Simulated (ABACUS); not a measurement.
# NiPt (P4/mmm) in ABACUS: further runs

Runs on NiPt. Level: SCAN. Tasks: equation of state.

All numbers are computed with ABACUS 3.10.1; they aren't measurements. Logs are shortened: lines on timing, memory, paths and dates and some standing lists are left out, and cuts for length are marked.

### 1 Starting point

Symmetry: P4/mmm, No. 123, tetragonal system. The conventional cell has a = 2.710 Å, b = 2.710 Å, c = 3.578 Å, α = 90.00°, β = 90.00°, γ = 90.00°. Pt (site symmetry 4/mmm) has 8 Ni at 2.62 Å and 4 Pt at 2.71 Å as nearest neighbours. Ni (site symmetry 4/mmm) has 8 Pt at 2.62 Å and 4 Ni at 2.71 Å as nearest neighbours.

The cell comes from a database or a generator and needn't be the stable form of this composition.

### 2 Equation of state, SCAN, collinear spin, ferromagnetic start, 12.35 Å³/atom (volume scaled by 0.94)

Contents of INPUT:

```
INPUT_PARAMETERS
suffix              NiPt
calculation         scf
basis_type          pw
pseudo_dir          ./
symmetry            1
dft_functional      scan
ecutwfc             98
pseudo_rcut         7
nspin               2
nbands              23
ks_solver           dav
smearing_method     fd
smearing_sigma      0.00367493
scf_thr             1e-08
scf_nmax            100
mixing_type         broyden
mixing_beta         0.4
cal_force           1
cal_stress          1
mixing_tau          1
kpar                4
```

Contents of STRU:

```
ATOMIC_SPECIES
Pt 195.0840 Pt_ONCV_PBE-1.2.upf
Ni 58.6934 Ni_ONCV_PBE-1.2.upf

LATTICE_CONSTANT
1.8897261246

LATTICE_VECTORS
2.6546193778 0.0000000000 0.0000000000
0.0000000000 2.6546193778 0.0000000000
0.0000000000 0.0000000000 3.5052725645

ATOMIC_POSITIONS
Cartesian

Pt
0.0
1
0.0000000000 0.0000000000 0.0000000000 1 1 1 mag 0

Ni
0.0
1
1.3273096889 1.3273096889 1.7526362822 1 1 1 mag 1
```

Contents of KPT:

```
K_POINTS
0
Gamma
7 7 6 0 0 0
```

Potentials or basis: SG15 ONCV 1.2 PBE, plane waves.

Launch:

```console
OMP_NUM_THREADS=1 mpirun -np 4 abacus > log
```

running log:

```text
ABACUS v3.10.1

               Atomic-orbital Based Ab-initio Computation at UStc

 ------------------------------------------------------------------------------------

 READING GENERAL INFORMATION
                           global_out_dir = OUT.NiPt/
                           global_in_card = INPUT
                               pseudo_dir = ./
                              orbital_dir =
                                    DSIZE = 4
                                    GSIZE = 1

 READING UNITCELL INFORMATION
                                    ntype = 2
                  lattice constant (Bohr) = 1.88973
              lattice constant (Angstrom) = 1

 READING ATOM TYPE 1
                               atom label = Pt
                      L=0, number of zeta = 1
                      L=1, number of zeta = 1
                      L=2, number of zeta = 1
             number of atom for this type = 1
               magnetization of element 1 = 0

 READING ATOM TYPE 2
                               atom label = Ni
                      L=0, number of zeta = 1
                      L=1, number of zeta = 1
                      L=2, number of zeta = 1
             number of atom for this type = 1
               magnetization of element 2 = 1

                        TOTAL ATOM NUMBER = 2
CARTESIAN COORDINATES ( UNIT =       1.889726124600 Bohr ).
    atom                   x                   y                   z     mag                  vx                  vy                  vz
tauc_Pt1            0.0000000000        0.0000000000        0.0000000000  0.0000        0.0000000000        0.0000000000        0.0000000000
tauc_Ni1            1.3273096889        1.3273096889        1.7526362822  1.0000        0.0000000000        0.0000000000        0.0000000000

                          Volume (Bohr^3) = 166.695
                             Volume (A^3) = 24.7016

 Lattice vectors: (Cartesian coordinate: in unit of a_0)
             +2.65462                  +0                  +0
                   +0            +2.65462                  +0
                   +0                  +0            +3.50527
 Reciprocal vectors: (Cartesian coordinate: in unit of 2 pi/a_0)
            +0.376702                  -0                  +0
                   -0           +0.376702                  -0
                   +0                  -0           +0.285285
 The esolver type has been set to : ksdft_pw

                PAO radial cut off (Bohr) = 7

 Read in pseudopotential file is Pt_ONCV_PBE-1.2.upf
                     pseudopotential type = NC
          exchange-correlation functional = PBE
                 nonlocal core correction = 0
                        valence electrons = 18
                                     lmax = 3
                           number of zeta = 0
                     number of projectors = 8
                           L of projector = 0
                           L of projector = 0
                           L of projector = 1
                           L of projector = 1
                           L of projector = 2
                           L of projector = 2
                           L of projector = 3
                           L of projector = 3
 XC functional updated to : scan
          exchange-correlation functional = SCAN
                PAO radial cut off (Bohr) = 7

 Read in pseudopotential file is Ni_ONCV_PBE-1.2.upf
                     pseudopotential type = NC
          exchange-correlation functional = PBE
                 nonlocal core correction = 0
                        valence electrons = 18
                                     lmax = 2
                           number of zeta = 0
                     number of projectors = 6
                           L of projector = 0
                           L of projector = 0
                           L of projector = 1
                           L of projector = 1
                           L of projector = 2
                           L of projector = 2
 XC functional updated to : scan
          exchange-correlation functional = SCAN
     initial pseudo atomic orbital number = 0
 The readin total magnetization is 1

 SETUP THE ELECTRONS NUMBER
            electron number of element Pt = 18
      total electron number of element Pt = 18
            electron number of element Ni = 18
      total electron number of element Ni = 18
            AUTOSET number of electrons:  = 36
                           occupied bands = 18
                                   NBANDS = 23
                                   NLOCAL = 18

%%%%%%%%%%%%%%%%%%%%%%%%%%%%%%%%%%%%%%%%%%%%%%%%%%%%%%%%%%%%%%%%%%%%%%%%%%%%%%%%%%%%%%%%%%%%%%%%%%%%%%%%%%
 Warning: the number of valence electrons in pseudopotential > 10 for Pt: [Xe] 4f14 5d9 6s1
 Warning: the number of valence electrons in pseudopotential > 10 for Ni: [Ar] 3d8 4s2
 Pseudopotentials with additional electrons can yield (more) accurate outcomes, but may be less efficient.
 If you're confident that your chosen pseudopotential is appropriate, you can safely ignore this warning.
%%%%%%%%%%%%%%%%%%%%%%%%%%%%%%%%%%%%%%%%%%%%%%%%%%%%%%%%%%%%%%%%%%%%%%%%%%%%%%%%%%%%%%%%%%%%%%%%%%%%%%%%%%

 SETUP THE PLANE WAVE BASIS
 energy cutoff for charge/potential (unit:Ry) = 392
            fft grid for charge/potential = [ 32, 32, 45 ]
                        fft grid division = [ 1, 1, 1 ]
[... 43 lines left out ...]
                     BRAVAIS LATTICE NAME = 05. Tetrogonal P (simple)
                                    ibrav = 5
                                    IBRAV = 5
                                  BRAVAIS = SIMPLE TETROGONAL CELL
                       LATTICE CONSTANT A = 2.65462
                                C/A RATIO = 1.32044
Original cell was already a primitive cell.
                        ROTATION MATRICES = 16
              PURE POINT GROUP OPERATIONS = 16
                   SPACE GROUP OPERATIONS = 16
                              POINT GROUP = D_4h
               POINT GROUP IN SPACE GROUP = D_4h

 SETUP K-POINTS
                                    nspin = 2
                   Input type of k points = Monkhorst-Pack(Gamma)
                                   nkstot = 294
                       right hand lattice = 1
(for reciprocal lattice: )
                             BRAVAIS TYPE = 5
                     BRAVAIS LATTICE NAME = 05. Tetrogonal P (simple)
                                    ibrav = 5
                       right hand lattice = 1
(for k-lattice: )
                             BRAVAIS TYPE = 5
                     BRAVAIS LATTICE NAME = 05. Tetrogonal P (simple)
                                    ibrav = 5
                       right hand lattice = 1
                        ROTATION MATRICES = 16
                               nkstot_ibz = 40
K-POINTS REDUCTION ACCORDING TO SYMMETRY
     IBZ    DIRECT_X    DIRECT_Y    DIRECT_Z  WEIGHT  ibz2bz
       1  0.00000000  0.00000000  0.00000000  0.0034       0
       2  0.14285714  0.00000000  0.00000000  0.0136       1
       3  0.28571429  0.00000000  0.00000000  0.0136       2
       4  0.42857143  0.00000000  0.00000000  0.0136       3
       5  0.14285714  0.14285714  0.00000000  0.0136       8
       6  0.28571429  0.14285714  0.00000000  0.0272       9
[... 22 lines left out ...]
      29  0.42857143  0.28571429  0.33333333  0.0544     115
      30  0.42857143  0.42857143  0.33333333  0.0272     122
[... 10 further k points ...]

                               nkstot now = 40
[... K-POINTS DIRECT COORDINATES: 40 rows ...]

           k-point number in this process = 10
       minimum distributed K point number = 10
[... stars of the k points ...]
                             nks(nspin=2) = 20
                          nkstot(nspin=2) = 80

[... K-POINTS CARTESIAN COORDINATES: 20 rows ...]

[... K-POINTS DIRECT COORDINATES: 20 rows ...]

 SETUP PLANE WAVES FOR WAVE FUNCTIONS
     energy cutoff for wavefunc (unit:Ry) = 98
              fft grid for wave functions = [ 32, 32, 45 ]
                    number of plane waves = 3375
                         number of sticks = 225

 PARALLEL PW FOR WAVE FUNCTIONS
     PROC   COLUMNS(POT)             PW
        1            225           3375
 --------------- sum -------------------
        1            225           3375

 SETUP NONLOCAL PSEUDOPOTENTIALS IN PLANE WAVE BASIS
 Pt non-local projectors:
 projector 1 L=0
 projector 2 L=0
 projector 3 L=1
 projector 4 L=1
 projector 5 L=2
 projector 6 L=2
 projector 7 L=3
 projector 8 L=3
 Ni non-local projectors:
 projector 1 L=0
 projector 2 L=0
 projector 3 L=1
 projector 4 L=1
 projector 5 L=2
 projector 6 L=2
      TOTAL NUMBER OF NONLOCAL PROJECTORS = 50

 Init Non-Local PseudoPotential table :
 Init Non-Local-Pseudopotential done.

                                     npwx = 2751

 -------------------------------------------
 SELF-CONSISTENT
 -------------------------------------------
                                 init_chg = atomic

 PW ALGORITHM --------------- ION=   1  ELEC=   1--------------------------------
          total magnetism (Bohr mag/cell) = 0.545349
       absolute magnetism (Bohr mag/cell) = 0.555285
                        nelec for spin up = 18.2727
                      nelec for spin down = 17.7273
[... 337 lines left out ...]
 Density error is 4.62158575185e-09
                          Error Threshold = 1.44776215825e-10
----------------------------------------------------------
     Energy           Rydberg                 eV
----------------------------------------------------------
 E_KohnSham     -550.7905235726      -7493.8895249900
 E_KS(sigma->0) -550.7900520523      -7493.8831096273
 E_Harris       -550.7904804740      -7493.8889386036
 E_band         -27.9426362658       -380.1790703569
 E_one_elec     -183.5348015352      -2497.1190821775
 E_Hartree      114.7016598023       1560.5961433693
 E_xc           -53.5091778713       -728.0297143446
 E_Ewald        -428.4472609279      -5829.3240411117
 E_entropy(-TS) -0.0009430406        -0.0128307255
 E_descf        0.0000000000         0.0000000000
 E_exx          0.0000000000         0.0000000000
 E_Fermi        1.7096762940         23.2613393339
----------------------------------------------------------

 charge density convergence is achieved
 final etot is -7493.889525 eV
 EFERMI = 23.261339334 eV

 STATE ENERGY(eV) AND OCCUPATIONS    NSPIN == 2
SPIN UP :
 1/10 kpoint (Cartesian) = 0.0000 0.0000 0.0000 (2741 pws)
       1       -84.2435     0.00340136
       2       -78.6862     0.00340136
       3       -44.1012     0.00340136
       4       -43.7315     0.00340136
       5       -43.7315     0.00340136
       6       -31.9375     0.00340136
[... 140 lines left out ...]
      22        34.7683        0.00000
      23        36.4035        0.00000

[... levels at 14 further k points ...]

------------------------------------------------------------------------------------------
 TOTAL-FORCE (eV/Angstrom)
------------------------------------------------------------------------------------------
                       Pt1         0.0000000000         0.0000000000         0.0000000000
                       Ni1         0.0000000000         0.0000000000         0.0000000000
------------------------------------------------------------------------------------------

----------------------------------------------------------------
 TOTAL-STRESS (KBAR)
----------------------------------------------------------------
       142.7605788573         0.0000000000        -0.0000000000
         0.0000000000       142.7605788573         0.0000000000
        -0.0000000000         0.0000000000       138.3151995638
----------------------------------------------------------------
 TOTAL-PRESSURE: 141.278786 KBAR

 --------------------------------------------
 !FINAL_ETOT_IS -7493.8895249900215276 eV
 --------------------------------------------
```

Run time: 66 s. Hardware: 4 MPI ranks of Intel Xeon 6975P-C (Granite Rapids), shared host; peak memory 0.48 GiB.

What came out:

| Item | Value |
| --- | --- |
| Free energy | -7493.8895 eV |
| Pressure | 14.1 GPa |
| Band gap on the k mesh | none (metal or under the smearing width) |
| Net moment | 1.35 μB per cell |
| Absolute moment | 1.59 μB per cell |

Caveat: the potentials were made for another functional, which shifts forces and pressure.

### 3 Equation of state, SCAN, collinear spin, ferromagnetic start, 12.88 Å³/atom (volume scaled by 0.98)

INPUT is that of step 2.

Contents of STRU:

```
ATOMIC_SPECIES
Pt 195.0840 Pt_ONCV_PBE-1.2.upf
Ni 58.6934 Ni_ONCV_PBE-1.2.upf

LATTICE_CONSTANT
1.8897261246

LATTICE_VECTORS
2.6917517307 0.0000000000 0.0000000000
0.0000000000 2.6917517307 0.0000000000
0.0000000000 0.0000000000 3.5543037059

ATOMIC_POSITIONS
Cartesian

Pt
0.0
1
0.0000000000 0.0000000000 0.0000000000 1 1 1 mag 0

Ni
0.0
1
1.3458758654 1.3458758654 1.7771518530 1 1 1 mag 1
```

KPT is that of step 2.

Potentials or basis: SG15 ONCV 1.2 PBE, plane waves.

Launch:

```console
OMP_NUM_THREADS=1 mpirun -np 4 abacus > log
```

It took 2.3 min on 4 MPI ranks of Intel Xeon 6975P-C (Granite Rapids), shared host; peak memory 0.52 GiB.

The run converged. Its results:

| Item | Value |
| --- | --- |
| Free energy | -7493.9551 eV |
| Pressure | 1.9 GPa |
| Band gap on the k mesh | none (metal or under the smearing width) |
| Net moment | 1.41 μB per cell |
| Absolute moment | 1.66 μB per cell |

Caveat: the potentials were made for another functional, which shifts forces and pressure.

### 4 Equation of state, SCAN, collinear spin, ferromagnetic start, 13.40 Å³/atom (volume scaled by 1.02)

INPUT is that of step 3.

Contents of STRU:

```
ATOMIC_SPECIES
Pt 195.0840 Pt_ONCV_PBE-1.2.upf
Ni 58.6934 Ni_ONCV_PBE-1.2.upf

LATTICE_CONSTANT
1.8897261246

LATTICE_VECTORS
2.7278869383 0.0000000000 0.0000000000
0.0000000000 2.7278869383 0.0000000000
0.0000000000 0.0000000000 3.6020181741

ATOMIC_POSITIONS
Cartesian

Pt
0.0
1
0.0000000000 0.0000000000 0.0000000000 1 1 1 mag 0

Ni
0.0
1
1.3639434692 1.3639434692 1.8010090870 1 1 1 mag 1
```

KPT is that of step 3.

Launch:

```console
OMP_NUM_THREADS=1 mpirun -np 4 abacus > log
```

Run time: 2.5 min. Hardware: 4 MPI ranks of Intel Xeon 6975P-C (Granite Rapids), shared host; peak memory 0.52 GiB.

The run converged. Its results:

- Free energy: -7493.9369 eV
- Pressure: -7.2 GPa
- Band gap on the k mesh: none (metal or under the smearing width)
- Net moment: 1.46 μB per cell
- Absolute moment: 1.72 μB per cell

Caveat: the potentials were made for another functional, which shifts forces and pressure.

### 5 Equation of state, SCAN, collinear spin, ferromagnetic start, 13.93 Å³/atom (volume scaled by 1.06)

INPUT is that of step 4.

Contents of STRU:

```
ATOMIC_SPECIES
Pt 195.0840 Pt_ONCV_PBE-1.2.upf
Ni 58.6934 Ni_ONCV_PBE-1.2.upf

LATTICE_CONSTANT
1.8897261246

LATTICE_VECTORS
2.7630893621 0.0000000000 0.0000000000
0.0000000000 2.7630893621 0.0000000000
0.0000000000 0.0000000000 3.6485009547

ATOMIC_POSITIONS
Cartesian

Pt
0.0
1
0.0000000000 0.0000000000 0.0000000000 1 1 1 mag 0

Ni
0.0
1
1.3815446810 1.3815446810 1.8242504774 1 1 1 mag 1
```

KPT is that of step 4.

Launch:

```console
OMP_NUM_THREADS=1 mpirun -np 4 abacus > log
```

Run time: 2.3 min. Hardware: 4 MPI ranks of Intel Xeon 6975P-C (Granite Rapids), shared host; peak memory 0.52 GiB.

The run converged. Its results:

```yaml
Free_energy: -7493.8663 eV
Pressure: -14.3 GPa
Band_gap_on_the_k_mesh: none (metal or under the smearing width)
Net_moment: 1.50 μB per cell
Absolute_moment: 1.78 μB per cell
```

Caveat: the potentials were made for another functional, which shifts forces and pressure.

### 6 Equation of state, SCAN, collinear spin, ferromagnetic start

Potentials or basis: SG15 ONCV 1.2 PBE, plane waves.

This step only gathers the single runs of the series.

What came out:

- Equilibrium volume: 12.99 Å³/atom (rough: see the caveat)
- Bulk modulus at fixed shape and positions: 282 GPa (rough)

Energy against volume, from the lowest point:
| volume (Å³/atom) | energy (meV/atom) |
| --- | --- |
| 12.351 | 32.77 |
| 12.876 | 0.00 |
| 13.402 | 9.07 |
| 13.928 | 44.39 |

Caveat: the fit is doubtful: noisy points or a state that changes with volume; the cell was scaled at fixed shape and fractional positions, which overstates the stiffness of a crystal with free parameters, most of all of layers and chains; the potentials were made for another functional, which shifts forces and pressure. Spin-orbit coupling is left out, which matters for the levels of Pt.
